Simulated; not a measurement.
CaSi2:

```xyz
3
Lattice="3.8500 0.0000 0.0000 -1.9250 3.3342 0.0000 0.0000 0.0000 5.2000" Properties=species:S:1:pos:R:3 pbc="T T T"
Ca    0.0000    0.0000    0.0000
Si    1.9250    1.1114    3.1200
Si    0.0000    2.2228    2.0800
```

Measurements of this composition are mostly on another form, of space group No. 166.

Base run:

```yaml
Program: an electronic-structure code
Functional: BLYP
Potentials_or_basis: built-in PAW
Cutoff: "420 eV (not typed: the program's choice for these potentials)"
k_mesh: 8 × 8 × 5
Occupations: fermi-dirac, width 0.05 eV
Spin: no spin polarisation
```

Its results: band gap on the k mesh none (metal or under the smearing width); pressure 1.4 GPa; largest force 0.722 eV/Å.

Question: The run is repeated on the same cell with these changes: functional from BLYP to r2SCAN; cutoff from 420 eV (not typed: the program's choice for these potentials) to 500 eV (not typed: the program's choice for these potentials). What comes out?

Answer: Band gap on the k mesh none (metal or under the smearing width); pressure -1.7 GPa; largest force 0.981 eV/Å.

Caveats: the PAW data sets come from PBE, with cores solved anew for the run's functional, which leaves a small shift of forces and pressure.

Wall time of the runs with 3 atoms in the input: BLYP band structure, 2 s; r2SCAN band structure, 3.6 s. They ran on 2 threads of Intel Xeon Platinum 8488C (Sapphire Rapids). This isn't a like-for-like benchmark. The hosts were shared with other jobs. The program was a development build.
